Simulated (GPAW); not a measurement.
ScGa3:

```
Ga Sc
1.0
     4.09500    0.00000    0.00000
     0.00000    4.09500    0.00000
     0.00000    0.00000    4.09500
Ga Sc
3 1
Cartesian
  2.0475 2.0475 0.0000
  2.0475 0.0000 2.0475
  0.0000 2.0475 2.0475
  0.0000 0.0000 0.0000
```

| Item | Value |
| --- | --- |
| Program | GPAW 26.7.0 |
| Task | relaxation of cell and atoms |
| Functional | PBE |
| Dispersion | D3(BJ) |
| Potentials or basis | GPAW PAW data sets (gpaw-data 1.2.1) |
| Cutoff | 600 eV |
| Basis | pw |
| k mesh | 7 × 7 × 7 |
| Occupations | fermi-dirac, width 0.05 eV |
| Spin | no spin polarisation |

At the start: pressure -2.3 GPa; volume 17.17 Å³/atom.

Task: Where does the relaxation end?

Result: Over 3 steps the energy falls by 4.4 meV/atom and the volume is 16.60 Å³/atom (-3.3 %); space group Pm-3m (No. 221, to 0.05 Å).

The path:
```
step  energy change (eV)  largest force (eV/Å)  pressure (GPa)  volume (Å³)
   1              0.0000                0.0000           -2.29        68.67
   2             -0.0026                0.0000           -2.12        68.49
   3             -0.0174                0.0000            0.16        66.40
```

Final structure:
```
Ga Sc
1.0
     4.04947    0.00000    0.00000
     0.00000    4.04947    0.00000
     0.00000    0.00000    4.04947
Ga Sc
3 1
Direct
  0.50000 0.50000 0.00000
  0.50000 0.00000 0.50000
  0.00000 0.50000 0.50000
  0.00000 0.00000 0.00000
```

Caveat: the real-space grid changes only in steps as the cell moves; pairwise dispersion overbinds metals, which lowers pressure and volume.

Cost: the PBE+D3(BJ) cell relaxation behind this (4 atoms in its input) took 56 s of wall time on one thread of Arm Neoverse V1. The host was shared, so the time is rough.
